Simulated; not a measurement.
# A series in volume scale on Au

Periodic Kohn-Sham DFT of a crystal at fixed atoms, scaled to volume_scale times the given cell; pressure positive in compression, energy less spherical unpolarised free atoms, largest_vzz the field gradient of largest size among the nuclei. The results are calculated, by an electronic-structure code.

The cell before it is scaled or strained (space group P6_3/mmc, No. 194):
```
CELL_PARAMETERS angstrom
2.90000 0.00000 0.00000
-1.45000 2.51150 0.00000
0.00000 0.00000 4.88000
ATOMIC_POSITIONS crystal
Au 0.33333 0.66667 0.75000
Au 0.66667 0.33333 0.25000
```

Settings of every row: method all-electron LAPW; functional PBE; relativity scalar; k mesh 14x14x8; filling fermi-dirac; smearing width 0.03 eV; basis error target 0.5 meV/atom; nucleus gaussian.

Atom start moment: 0 on all atoms.

Limits: no spin-orbit coupling on heavy atoms.

| row | volume scale | V (Å³/atom) | energy less free atoms (eV/atom) | pressure (GPa) |
| --- | --- | --- | --- | --- |
| 1 | 0.94 | 16.705 | -3.1656 | 12.802 |
| 2 | 0.9405 | 16.714 | -3.1663 | 12.691 |
| 3 | 0.96 | 17.061 | -3.1893 | 8.661 |
| 4 | 0.97 | 17.238 | -3.1978 | 6.8 |
| 5 | 0.98 | 17.416 | -3.2044 | 5.077 |
| 6 | 1 | 17.771 | ? | ? |
| 7 | 1.01 | 17.949 | -3.2136 | 0.561 |
| 8 | 1.02 | 18.127 | -3.2134 | -0.777 |
| 9 | 1.03 | 18.305 | -3.2119 | -2.031 |
| 10 | 1.04 | 18.482 | -3.209 | -3.202 |
| 11 | 1.06 | 18.838 | -3.1995 | -5.31 |

Question: what energy less free atoms and pressure should row 6 give?

Worked fit of energy less free atoms. Take u = (V_r/V)^(2/3) − 1 with V_r = 17.683 Å³ an atom, which is twice the finite (Eulerian) strain; such expansions in the strain, on which the Birch-Murnaghan equation of state is built, carry the rest volume and the bulk modulus. The shown rows have u = 0.03866, 0.03829, 0.02416, 0.01714, 0.01019, -0.0099, -0.0164, -0.02278, -0.02903, -0.0413. Least squares give energy less free atoms = −3.2109 + 0.4487 × u + 18.141 × u² + 14.5 × u³ eV/atom; a parabola predicts inner rows, each left out in turn, worse (root mean square 0.00025 against 3.6e-05 eV/atom). All shown rows lie on it to the printed digit. Its lowest point lies at u = -0.0126, or V = 18.02 Å³ an atom, and the curvature there gives the bulk modulus at fixed shape and fractions, B = (4/9)(1 + u)² E″(u)/V = 136 GPa. Letting shape and atoms relax would as a rule lower it, by much in layered, chain or molecular crystals. The withheld row has u = -0.0033, so the fit gives −3.2109 + 0.4487 × (-0.0033) + 18.141 × (-0.0033)² + 14.5 × (-0.0033)³ = -3.2122 eV/atom.

The calculation gave -3.2122 eV/atom. The fit meets it to the printed digit.

Worked fit of pressure. Take u = (V_r/V)^(2/3) − 1 with V_r = 17.683 Å³ an atom, which is twice the finite (Eulerian) strain; such expansions in the strain, on which the Birch-Murnaghan equation of state is built, carry the rest volume and the bulk modulus. The shown rows have u = 0.03866, 0.03829, 0.02416, 0.01714, 0.01019, -0.0099, -0.0164, -0.02278, -0.02903, -0.0413. Least squares give pressure = 2.6909 + 225.155 × u + 851.28 × u² + 2304 × u³ GPa; a parabola predicts inner rows, each left out in turn, worse (root mean square 0.043 against 0.015 GPa). The rows lie off it by 0.001, 0.001, 0.001, -0.012, 0.001, 0.018, 0.006, -0.007, -0.018, 0.008 (root mean square 0.0097 GPa). The pressure vanishes at u = -0.0125, or V = 18.02 Å³ an atom, and there the bulk modulus at fixed shape and fractions is B = −V dP/dV = (2/3)(1 + u) dP/du = 135 GPa. Letting shape and atoms relax would as a rule lower it, by much in layered, chain or molecular crystals. The withheld row has u = -0.0033, so the fit gives 2.6909 + 225.155 × (-0.0033) + 851.28 × (-0.0033)² + 2304 × (-0.0033)³ = 1.957 GPa.

The calculation gave 1.981 GPa. The fit lies 0.024 GPa (1.2 % of the value, 0.13 % of the column's range) below it; its largest miss of a shown row is 0.018 GPa.

Timing: 11 timed runs behind this (inputs of 2 atoms) took 53 to 69 s of wall time each (median 61 s), on one thread of Arm Neoverse V2 (where recorded). Some hosts were shared, so the times are rough. The program was a development build.
